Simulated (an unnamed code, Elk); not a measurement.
**Density of states of Ba**

```
CELL_PARAMETERS angstrom
2.20432 -3.99886 0.00000
2.20432 3.99886 0.00000
0.00000 0.00000 7.43051
ATOMIC_POSITIONS crystal
Ba 0.64960 0.35040 0.25000
Ba 0.35040 0.64960 0.75000
```

The cell is the one relaxed in the Materials Project (mp-1058581), not relaxed further here; entries there can be hypothetical.

Spin–orbit coupling is left out, though it moves levels of the heavy atoms by tenths of an eV or more.

Theory: Elk 11.2.3 with local patches, DFT, PBE, all-electron APW+lo, Dirac cores, scalar-relativistic bands.

Sampling and basis: a Γ-centred 8×8×4 k mesh, Fermi–Dirac smearing of 0.0272 eV, R·Kmax = 8 on the mean sphere radius, lmax = 10, no spin polarisation; Elk's stock basis has no local orbital for empty d or f shells, so empty levels can lie too high; the unnamed code's LAPW agrees with Elk's plain run of this crystal in finding no gap (where the two part, Elk's levels and gaps are left out).

States per eV and cell, averaged over 0.6 eV, from -3.2 to 6.4 eV, with energies (bin centres) from the Fermi level; empty bins are left out. The partial columns, the largest 4 alone, are parts inside the muffin-tin spheres by angular momentum, or the part between the spheres (interstitial), summed over atoms of an element.

| E (eV) | total | interstitial | Ba d | Ba p | Ba f |
| --- | --- | --- | --- | --- | --- |
| -3.0 | 0.01 | 0.01 | 0.00 | 0.00 | 0.00 |
| -2.4 | 0.23 | 0.20 | 0.00 | 0.00 | 0.00 |
| -1.9 | 0.60 | 0.53 | 0.01 | 0.02 | 0.00 |
| -1.3 | 1.28 | 1.08 | 0.07 | 0.04 | 0.00 |
| -0.7 | 2.79 | 2.26 | 0.34 | 0.07 | 0.00 |
| -0.1 | 3.12 | 2.39 | 0.60 | 0.08 | 0.01 |
| 0.5 | 4.98 | 3.66 | 1.12 | 0.17 | 0.02 |
| 1.0 | 4.65 | 3.24 | 1.23 | 0.14 | 0.03 |
| 1.6 | 4.37 | 2.85 | 1.38 | 0.10 | 0.03 |
| 2.2 | 3.46 | 2.05 | 1.33 | 0.04 | 0.03 |
| 2.8 | 2.81 | 1.56 | 1.18 | 0.03 | 0.04 |
| 3.3 | 3.60 | 1.92 | 1.56 | 0.04 | 0.06 |
| 3.9 | 4.80 | 2.34 | 2.30 | 0.05 | 0.07 |
| 4.5 | 3.91 | 1.86 | 1.87 | 0.05 | 0.06 |
| 5.1 | 2.57 | 1.49 | 0.82 | 0.05 | 0.10 |
| 5.7 | 3.58 | 2.30 | 0.84 | 0.08 | 0.21 |
| 6.2 | 3.57 | 2.37 | 0.74 | 0.11 | 0.29 |

Which of the resolved shells contributes most within 0.3 eV of the Fermi level?

Ba d, with 21 % of all states there; Ba p follows with 3 %.

Wall times with 2 atoms in the input: unnamed code, 24 s, on one thread (processor not recorded). The unnamed code was a development build.
